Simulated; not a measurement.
Crystal: TaSe2.

```
CELL_PARAMETERS angstrom
3.50985 0.00000 0.00000
-1.75492 3.03962 0.00000
0.00000 0.00000 6.59960
ATOMIC_POSITIONS crystal
Ta 0.00000 0.00000 0.00000
Se 0.33333 0.66667 0.24661
Se 0.66667 0.33333 0.75339
```

The cell is a database's computed one.

| Item | Value |
| --- | --- |
| Program | unnamed code |
| Task | relaxation of cell and atoms |
| Functional | LDA |
| Potentials or basis | built-in PAW polarizable |
| Cutoff | 420 eV |
| Density cutoff | 1680 eV |
| k mesh | 9 × 9 × 4 |
| Occupations | gaussian, width 0.1 eV |
| Spin | no spin polarisation |

At the start: volume 23.47 Å³/atom.

Q: Where does the relaxation end?

A: Over 7 steps the energy falls by 43.5 meV/atom and the volume is 20.42 Å³/atom (-13.0 %); space group P-3m1 (No. 164, to 0.05 Å).

Step by step:
```csv
step,energy change (eV),largest force (eV/Å),volume (Å³)
1,0.0000,0.1988,70.41
2,-0.0918,0.3159,62.20
3,-0.1276,0.0159,62.34
4,-0.1310,0.0550,60.65
5,-0.1319,0.0005,61.35
6,-0.1319,0.0010,61.27
7,-0.1304,0.0006,61.27
```

Final structure:
```
Ta Se
1.0
     3.39600    0.00000    0.00000
    -1.69800    2.94102    0.00000
     0.00000    0.00000    6.13446
Ta Se
1 2
Direct
  0.00000 0.00000 0.00000
  0.33333 0.66667 0.27031
  0.66667 0.33333 0.72969
```

Timing: the LDA cell relaxation behind this (3 atoms in its input) took 14 s (wall time) on 2 threads of Arm Neoverse V2. The host was shared with other jobs. The program was a development build.
